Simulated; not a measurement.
Here is a calculation.

input.yaml

```yaml
crystal:
  lattice:
    - [2.9864759274, 0.0, 0.0]
    - [-1.4932379637, 2.5863640209, 0.0]
    - [0.0, 0.0, 4.554018]
  atoms:
    - { symbol: Au, position: [0.320638, 0.657225, 0.503852] }
    - { symbol: Ti, position: [0.014523, 0.013419, -0.006051] }
kpoints:
  mp_grid: { grid: [10, 10, 6] }
scf:
  occupations: { method: fermi_dirac, width: 0.05 }
hamiltonian:
  xc: pbe
  pseudopotentials: { kind: all_electron, lapw: { basis_error: 0.001 } }
output:
  forces: true
  stress: true
  eigenvalues: true
  populations: true
```

Potentials or basis: all-electron LAPW, scalar-relativistic.

Command:

```bash
$ dft run input.yaml --threads 1 --pin off --max-ram 3072MiB --backend cpu --events-out ev --progress --plain --runs-dir out
```

**Question.** What does it give for the band gap on the k mesh?

**Answer.** None (metal or under the smearing width).

**Question.** Estimate the largest force.

**Answer.** 0.304 eV/Å.

**Question.** What does it give for the pressure?

**Answer.** -0.9 GPa.

Stress tensor (GPa, compression positive):
```
-1.68 -0.68 -0.07
-0.68 -0.06 -0.12
-0.07 -0.12 -1.03
```

The run has no spin-orbit coupling, so splittings on Au are missing.

Timing: the PBE single point behind this (2 atoms in its input) took 2.8 min of wall time on one thread of Arm Neoverse V2, with a peak memory of 0.89 GiB. The host was shared, and the program was a development build.
